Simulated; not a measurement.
# SbIrS, a database entry at a rescaled volume

```
Ir Sb S
1.0
     6.09243    0.00000    0.00000
     0.00000    6.09243    0.00000
     0.00000    0.00000    6.09243
Ir Sb S
4 4 4
Direct
  0.99330 0.26120 0.00220
  0.00670 0.73880 0.50220
  0.50670 0.26120 0.50220
  0.49330 0.73880 0.00220
  0.37760 0.62760 0.37760
  0.62240 0.37240 0.87760
  0.12240 0.62760 0.87760
  0.87760 0.37240 0.37760
  0.62240 0.87240 0.62240
  0.37760 0.12760 0.12240
  0.87760 0.87240 0.12240
  0.12240 0.12760 0.62240
```

The numbers come from plane-wave PAW DFT: r2SCAN, no spin polarisation, 500 eV, 4×4×4 Γ-centred k points, fermi-dirac occupations (width 0.1 eV). Nothing was relaxed.

Task: What is the formation energy?

Result: -0.47 eV an atom against the elements' usual phases (free molecules for gases, crystals otherwise, with no correction for O₂ or N₂), so it is bound against them; other compounds may still compete. Relaxing would lower it.

Task: Which orbitals make up the band edges?

Result: Within 0.7 eV of the edges, the states project mainly on Ir d (45 %), S p (33 %) and Sb p (17 %) below the gap and on Ir d (38 %), S p (22 %) and Sb p (18 %) above it.

Task: Describe some of the short contacts.

Result: Ir–Sb at 2.48 Å: least valence density 0.68 e/Å³ and ELF 0.54 there. Ir–S at 2.58 Å: least valence density 0.44 e/Å³ and ELF 0.25 there. Sb–S at 2.58 Å: least valence density 0.47 e/Å³ and ELF 0.55 there. These are pseudo-fields; inside the PAW spheres they differ from the all-electron ones.

Task: How is the charge shared?

Result: Bader charges in e: Sb +1.01, Ir -0.36, S -0.64. In the mean Sb gives up most and S takes most.

Task: What does the stress say?

Result: The pressure is 4.8 GPa (compression positive), so with the atoms held at these fractions the cell would first expand; the forces are large, so a full relaxation may end otherwise.

Task: Which atom feels the largest force, and which way?

Result: The largest is on Ir4 (and as large on other atoms): 3.49 eV/Å, components (1.55, 3.11, -0.34). It makes 128° with the line to a nearest neighbour, Sb7 at 2.48 Å.

Task: Metal or insulator? Give the gap.

Result: The gap is 1.30 eV, indirect (the least direct gap found is 1.71 eV). A semilocal functional usually gives too small a gap.

Origin: a database entry at a rescaled volume. Caveats: no spin-orbit coupling, which can shift this gap by tenths of an eV; forces this large suggest misplaced atoms in the database entry; atoms or cell far from equilibrium.

The run behind this (12 atoms in its input) took 6.2 min on one thread (processor not recorded). The program was a development build.
